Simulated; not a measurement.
A crystal relaxed with r2SCAN+rVV10 has space group I4/mcm (No. 140) and a = 8.022 Å, c = 7.028 Å.

```csv
atom,site,x,y,z
Xx,4a,0.0000,0.0000,0.2500
Xx,4b,0.0000,0.5000,0.2500
Se,8h,0.1802,0.6802,0.0000
```

r2SCAN gives an indirect gap of 0.16 eV, from M to X–P (0.50 of the way from X); the least direct gap is 0.84 eV at Z. HSE06 gives an indirect gap of 0.48 eV, from M to X–P (0.50 of the way from X); the least direct gap is 1.07 eV at Z. Meshes: r2SCAN 6×6×6, HSE06 4×4×4.

**Question.** Which element is Xx?
A. In
B. Ga
C. Tl
D. Al

**Answer.** C. Xx is Tl: an 8-atom cell of TlSe started from a crystallographic database. Tl is surrounded by 8 Se at 3.43 Å and 2 Tl at 3.51 Å; Tl is surrounded by 4 Se at 2.70 Å and 2 Tl at 3.51 Å; Se is surrounded by 6 Tl at 2.70–3.43 Å.

Calculated for a static, non-magnetic cell.

Spin-orbit coupling is left out; in compounds of Pb, Bi, Tl or Hg it can lower a gap by up to about 1 eV, split its edges or invert the bands.

Where an edge lies off the special points, it is a point of the mesh or the k point where a search put PBE's edge or least direct gap, reused for the other functionals, whose own edges may lie a little apart.

The meshes of the hybrids are coarse, so their gaps aren't converged to the digits shown.

Time and hardware: 5 timed runs behind this (inputs of 8 atoms) took 21 s to 2 min of wall time each (median 27 s), on 2 threads of AMD EPYC 7R13 (Zen 3), plus one NVIDIA H100 GPU for one of the runs. The hosts were shared, so the times are rough. The program was a development build.
